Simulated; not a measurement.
CaSi2: how the energy converges with the cutoff

CaSi2, P1, a = 10.494 Å, b = 10.509 Å, c = 10.432 Å, α, β, γ = 21.1°, 21.2°, 21.3°. The program: PBEsol, PAW, cutoff varied, Γ-centred 8×8×8 mesh on 6 atoms, Gaussian smearing 0.10 eV; no spin polarisation. Single points at one geometry with displaced atoms, the cutoff alone changed; ΔE is the energy at zero smearing over the run at 600 eV (runs within 0.3 meV/atom of it are left out). The runs up to 350 eV lie under the cutoff recommended for these PAW datasets.

```tsv
cutoff (eV)	ΔE (meV/atom)
200	571.89
250	101.13
300	20.04
350	?
```

Q: Assume ΔE falls exponentially with the cutoff, fit y = ln ΔE against x, the cutoff in eV, to the other rows, and predict the missing value.

A: y = 6.349, 4.616, 2.998. Means x = 250.0, y = 4.6543; Σ(Δx)² = 5000, ΣΔxΔy = -167.6; the slope is their ratio. y = 13.03 − 0.03351 x, a factor of ten per 69 eV. At 350 eV this gives ΔE = 3.67 meV/atom. The run gave 3.57, a ratio of 1.03. The decay is steady over these rows.

Cost: 6 of the runs behind this (PBEsol single point; inputs of 6 atoms) took 29 s to 1.9 min of wall time each (median 52 s), on one thread (processor not recorded). The program was a development build.
